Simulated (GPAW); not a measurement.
# LiO (Pm-3m) in GPAW: single point with PBE

Aim: the single point of LiO with PBE.

All numbers are computed with GPAW 26.7.0; they aren't measurements. Logs are shortened: lines on timing, memory, paths and dates and some standing lists are left out, and cuts for length are marked. The log counts tension as positive stress, the text compression.

### 1 The crystal as given

It takes space group Pm-3m (No. 221, cubic). The conventional cell has a = 2.538 Å, b = 2.538 Å, c = 2.538 Å, α = 90.00°, β = 90.00°, γ = 90.00°. O (site symmetry m-3m) is surrounded by 8 Li at 2.20 Å. Li (site symmetry m-3m) is surrounded by 8 O at 2.20 Å.

The cell comes from a database or a generator and needn't be the stable form of this composition.

### 2 Single point, PBE

File run.py:

```python
from ase.io import read
from gpaw import PW
from gpaw.dft import DFT

atoms = read('LiO.xyz')

dft = DFT(atoms,
          mode=PW(800),
          xc='PBE',
          kpts={'size': (10, 10, 10), 'gamma': True},
          occupations={'name': 'fermi-dirac', 'width': 0.05},
          nbands=11,
          convergence={'density': 1e-05, 'energy': 1e-05},
          maxiter=150,
          txt='gpaw.txt')
print(f'Energy: {dft.calculate_energy():.6f} eV')
print('Forces (eV/A):')
print(dft.calculate_forces().round(4))
print('Stress (eV/A^3):', dft.calculate_stress().round(6))
dft.write_gpw_file('gs.gpw')
```

File LiO.xyz:

```xyz
2
Lattice="2.5381210000 0.0000000000 0.0000000000 0.0000000000 2.5381210000 0.0000000000 0.0000000000 0.0000000000 2.5381210000" Properties=species:S:1:pos:R:3 pbc="T T T"
O      0.0000000000      0.0000000000      0.0000000000
Li     1.2690605000      1.2690605000      1.2690605000
```

Potentials or basis: GPAW PAW data sets (gpaw-data 1.2.1), pw.

Run with:

```
$ OMP_NUM_THREADS=1 python run.py
```

gpaw.txt:

```text
Diagonalizing LCAO Hamiltonian
Converting LCAO to pw mode
   .-----.
  /|     |
 * |     |
 | .-Li--.
 |/     /
 O-----*

Atoms  # Å, Bohr magnetons
|   | symbol |        x |        y |        z |    initial magnetic moments |
|---|--------|----------|----------|----------|-----------------------------|
| 0 |      O | 0.000000 | 0.000000 | 0.000000 | ( 0.0000,  0.0000,  0.0000) |
| 1 |     Li | 1.269060 | 1.269060 | 1.269060 | ( 0.0000,  0.0000,  0.0000) |

Unit cell  # Å
| periodic |        x |        y |        z |  lengths |    angles |
|----------|----------|----------|----------|----------|-----------|
|      yes | 2.538121 | 0.000000 | 0.000000 | 2.538121 | 90.000000 |
|      yes | 0.000000 | 2.538121 | 0.000000 | 2.538121 | 90.000000 |
|      yes | 0.000000 | 0.000000 | 2.538121 | 2.538121 | 90.000000 |

Number of symmetries: 48
Symmetry operations  # r_c * U_cc + t_c -> r_c
|    | kind |            matrix            |
|----|------|------------------------------|
|  0 |  E   |  1, 0, 0,  0, 1, 0,  0, 0, 1 |
|  1 |  σ   |  1, 0, 0,  0, 1, 0,  0, 0,-1 |
|  2 |  σ   |  1, 0, 0,  0, 0, 1,  0, 1, 0 |
|  3 |  C4  |  1, 0, 0,  0, 0, 1,  0,-1, 0 |
|  4 |  C4  |  1, 0, 0,  0, 0,-1,  0, 1, 0 |
|  5 |  σ   |  1, 0, 0,  0, 0,-1,  0,-1, 0 |
|  6 |  σ   |  1, 0, 0,  0,-1, 0,  0, 0, 1 |
|  7 |  C2  |  1, 0, 0,  0,-1, 0,  0, 0,-1 |
|  8 |  σ   |  0, 1, 0,  1, 0, 0,  0, 0, 1 |
|  9 |  C2  |  0, 1, 0,  1, 0, 0,  0, 0,-1 |
| 10 |  C3  |  0, 1, 0,  0, 0, 1,  1, 0, 0 |
| 11 |  S6  |  0, 1, 0,  0, 0, 1, -1, 0, 0 |
| 12 |  S6  |  0, 1, 0,  0, 0,-1,  1, 0, 0 |
| 13 |  C3  |  0, 1, 0,  0, 0,-1, -1, 0, 0 |
| 14 |  C4  |  0, 1, 0, -1, 0, 0,  0, 0, 1 |
| 15 |  S4  |  0, 1, 0, -1, 0, 0,  0, 0,-1 |
| 16 |  C3  |  0, 0, 1,  1, 0, 0,  0, 1, 0 |
| 17 |  S6  |  0, 0, 1,  1, 0, 0,  0,-1, 0 |
| 18 |  σ   |  0, 0, 1,  0, 1, 0,  1, 0, 0 |
| 19 |  C4  |  0, 0, 1,  0, 1, 0, -1, 0, 0 |
| 20 |  C2  |  0, 0, 1,  0,-1, 0,  1, 0, 0 |
| 21 |  S4  |  0, 0, 1,  0,-1, 0, -1, 0, 0 |
| 22 |  S6  |  0, 0, 1, -1, 0, 0,  0, 1, 0 |
| 23 |  C3  |  0, 0, 1, -1, 0, 0,  0,-1, 0 |
| 24 |  S6  |  0, 0,-1,  1, 0, 0,  0, 1, 0 |
| 25 |  C3  |  0, 0,-1,  1, 0, 0,  0,-1, 0 |
| 26 |  C4  |  0, 0,-1,  0, 1, 0,  1, 0, 0 |
| 27 |  σ   |  0, 0,-1,  0, 1, 0, -1, 0, 0 |
| 28 |  S4  |  0, 0,-1,  0,-1, 0,  1, 0, 0 |
| 29 |  C2  |  0, 0,-1,  0,-1, 0, -1, 0, 0 |
| 30 |  C3  |  0, 0,-1, -1, 0, 0,  0, 1, 0 |
| 31 |  S6  |  0, 0,-1, -1, 0, 0,  0,-1, 0 |
| 32 |  C4  |  0,-1, 0,  1, 0, 0,  0, 0, 1 |
| 33 |  S4  |  0,-1, 0,  1, 0, 0,  0, 0,-1 |
| 34 |  S6  |  0,-1, 0,  0, 0, 1,  1, 0, 0 |
| 35 |  C3  |  0,-1, 0,  0, 0, 1, -1, 0, 0 |
| 36 |  C3  |  0,-1, 0,  0, 0,-1,  1, 0, 0 |
| 37 |  S6  |  0,-1, 0,  0, 0,-1, -1, 0, 0 |
| 38 |  σ   |  0,-1, 0, -1, 0, 0,  0, 0, 1 |
| 39 |  C2  |  0,-1, 0, -1, 0, 0,  0, 0,-1 |
| 40 |  σ   | -1, 0, 0,  0, 1, 0,  0, 0, 1 |
| 41 |  C2  | -1, 0, 0,  0, 1, 0,  0, 0,-1 |
| 42 |  C2  | -1, 0, 0,  0, 0, 1,  0, 1, 0 |
| 43 |  S4  | -1, 0, 0,  0, 0, 1,  0,-1, 0 |
| 44 |  S4  | -1, 0, 0,  0, 0,-1,  0, 1, 0 |
| 45 |  C2  | -1, 0, 0,  0, 0,-1,  0,-1, 0 |
| 46 |  C2  | -1, 0, 0,  0,-1, 0,  0, 0, 1 |
| 47 |  i   | -1, 0, 0,  0,-1, 0,  0, 0,-1 |

BZ-sampling:
  Number of BZ points: 1000
  Number of IBZ points: 56

  Monkhorst-Pack size: [10, 10, 10]
  Monkhorst-Pack shift: [0.05, 0.05, 0.05]

K-points  # in reciprocal-cell coordinates
|     |                                coordinates |     weight |
|-----|--------------------------------------------|------------|
|   0 | (  0.00000000,   0.00000000,   0.00000000) | 0.00100000 |
|   1 | (  0.10000000,   0.00000000,   0.00000000) | 0.00600000 |
|   2 | (  0.10000000,   0.10000000,   0.00000000) | 0.01200000 |
|   3 | (  0.10000000,   0.10000000,   0.10000000) | 0.00800000 |
|   4 | (  0.20000000,   0.00000000,   0.00000000) | 0.00600000 |
|   5 | (  0.20000000,   0.10000000,   0.00000000) | 0.02400000 |
|   6 | (  0.20000000,   0.10000000,   0.10000000) | 0.02400000 |
|   7 | (  0.20000000,   0.20000000,   0.00000000) | 0.01200000 |
|   8 | (  0.20000000,   0.20000000,   0.10000000) | 0.02400000 |
|   9 | (  0.20000000,   0.20000000,   0.20000000) | 0.00800000 |
| ... |                                            |            |
|  55 | (  0.50000000,   0.50000000,   0.50000000) | 0.00100000 |

Plane wave coefficients: 862
Cutoff: 800.0 eV

Spin-components: 1 (collinear spins)
Bands:           11
Projectors:      8
Spin-degeneracy: 2
Datatype:        complex128

Parallelization:
  kpt:    1
  domain: 1
  band:   1

Density:
  Valence electrons: 7.0
  Components: 1
  Grid points: [18 18 18]
  Charge: 0.0  # |e|

Potential:
  Grid points: [18 18 18]

species:
  O:
    name:    Oxygen
    Z:       8.0
    valence: 6
    core:    2
    charge:  0.0  # [|e|]
    compensation charges:
      type: gauss
      rc: 0.21  # [Å]
      lmax: 2
    cutoffs:
      filter: 1.17  # [Å]
      core: 0.83  # [Å]
    projectors
    | kind |    occ | energy [eV] | rcut [Å] |
    |------|--------|-------------|----------|
    |   2s |  2.000 |     -23.961 |    0.688 |
    |   2p |  4.000 |      -9.029 |    0.598 |
    |    s |        |       3.251 |    0.688 |
    |    p |        |      18.182 |    0.598 |
    |    d |        |       0.000 |    0.619 |

    Using partial waves for O as LCAO basis

  Li:
    name:    Lithium
    Z:       3.0
    valence: 1
    core:    2
    charge:  0.0  # [|e|]
    compensation charges:
      type: gauss
      rc: 0.33  # [Å]
      lmax: 2
    cutoffs:
      filter: 1.91  # [Å]
      core: 2.55  # [Å]
    projectors
    | kind |    occ | energy [eV] | rcut [Å] |
    |------|--------|-------------|----------|
    |   2s |  1.000 |      -2.874 |    1.058 |
    |   2p |  0.000 |      -1.090 |    1.058 |
    |    s |        |      24.337 |    1.058 |

    Using partial waves for Li as LCAO basis

Reference energy: -2243.640121  # eV

eigensolver:
  PPCG
  Converge bands: occupied
  niter=2

density mixing:
  MSR1-Mixer
  Pratt-step length: 0.05
  Maximum mixing coefficient: 0.75
  Old densities: 10
  SVD Regularization: 0.005
  Good broyden scale: 1.0
  Trust region scale: 1.0
  Backstep threshold: 4.0
  History deletion threshold: 6.0
  Fourier metric: weight=20.0, sigma=0.015

occupation numbers:
  Fermi-Dirac:
    width: 0.0500  # eV

poisson solver:
  ecut: 6400.0  # eV

xc functional:
  name: PBE with 2 nearest neighbor stencil

convergence criteria:
- Maximum integral of absolute [dens]ity change: 1e-05 electrons / valence electron
- Maximum [total energy] change in last 3 cyles: 1e-05 eV / valence electron
- Maximum integral of absolute [eigenst]ate change: 4e-08 eV^2 / valence electron
maximum number of iterations: 150

SCF iterations
|iter     | |      energy | eigst |  dens |
|---------|-|-------------|-------|-------|
|iter:   1| |   -9.037489 | -0.10 |       |
|iter:   2| |   -9.024253 | -3.03 | -1.27 |
|iter:   3| |   -8.978416 | -2.58 | -1.31 |
|iter:   4| |   -8.980484 | -4.08 | -1.72 |
|iter:   5| |   -8.981186 | -4.19 | -2.12 |
|iter:   6| |   -8.981184 | -6.89 | -3.45 |
|iter:   7| |   -8.981184c| -7.38 | -3.83 |
|iter:   8| |   -8.981184c| -8.43c| -5.07c|
SCF steps: 8
Energy contributions relative to reference atoms: (reference = -2243.640121)

Energy contributions:
  Kinetic:           8.947020
  Coulomb:          -9.393127
  Zero:              0.225463
  External:          0.000000
  Xc:               -8.753411
  Entropy:          -0.014260
  Spinorbit:         0.000000
  ----------------------------
  Free energy:      -8.988314
  Extrapolated:     -8.981184

Forces  # eV/Ang
|        x |        y |        z |
|----------|----------|----------|
| -0.00000 | -0.00000 | -0.00000 |  # O    0
|  0.00000 |  0.00000 |  0.00000 |  # Li   1

Stress tensor  # eV/Ang^3
|        x |        y |        z |
|----------|----------|----------|
| 0.020090 | 0.000000 | 0.000000 |
| 0.000000 | 0.020090 | 0.000000 |
| 0.000000 | 0.000000 | 0.020090 |

Writing to gs.gpw (mode='')

  __  _  _
 | _ |_)|_||  |
 |__||  | ||/\| - 26.7.0

Input parameters:
  mode=PW(ecut=800.0),
  convergence={'density': 1e-05, 'energy': 1e-05},
  kpts=MonkhorstPack(size=(10, 10, 10), gamma=True),
  maxiter=150,
  nbands=11,
  occupations=Occupations(name='fermi-dirac', width=0.05),
  xc=XC(name='PBE')
# Writing to gs.gpw (mode='')
```

Run time: 11 s. Hardware: 1 thread of Arm Neoverse V1, shared host; peak memory 0.14 GiB.

What came out:

```yaml
Free_energy: -8.9883 eV
Pressure: -3.2 GPa
Band_gap_on_the_k_mesh: none (metal or under the smearing width)
```

Levels at points of the mesh, in eV from the Fermi level:
```tsv
k point	band 1	band 2	band 3	band 4	band 5	band 6	band 7
(0.00, 0.00, 0.00)	-17.59	-0.19	-0.19	-0.19	8.68	17.28	17.28
(0.50, 0.00, 0.00)	-16.73	-4.21	0.39	0.39	9.53	14.72	19.29
(0.50, 0.50, 0.00)	-15.73	-3.67	-3.67	0.78	12.00	13.98	13.98
(0.50, 0.50, 0.50)	-14.93	-2.30	-2.30	-2.30	9.75	9.75	9.75
```

Caveat: an odd number of electrons without spin polarisation forces a metal; a magnetic or distorted state may lie lower.

### 3 The reference run

An earlier run on the cell as given: functional PBE; potentials or basis GPAW PAW data sets (gpaw-data 1.2.1); cutoff 800 eV; basis pw; k mesh 10 × 10 × 10; occupations fermi-dirac, width 0.05 eV; no spin polarisation.

* Pressure: -3.2 GPa
* Band gap on the k mesh: none (metal or under the smearing width)
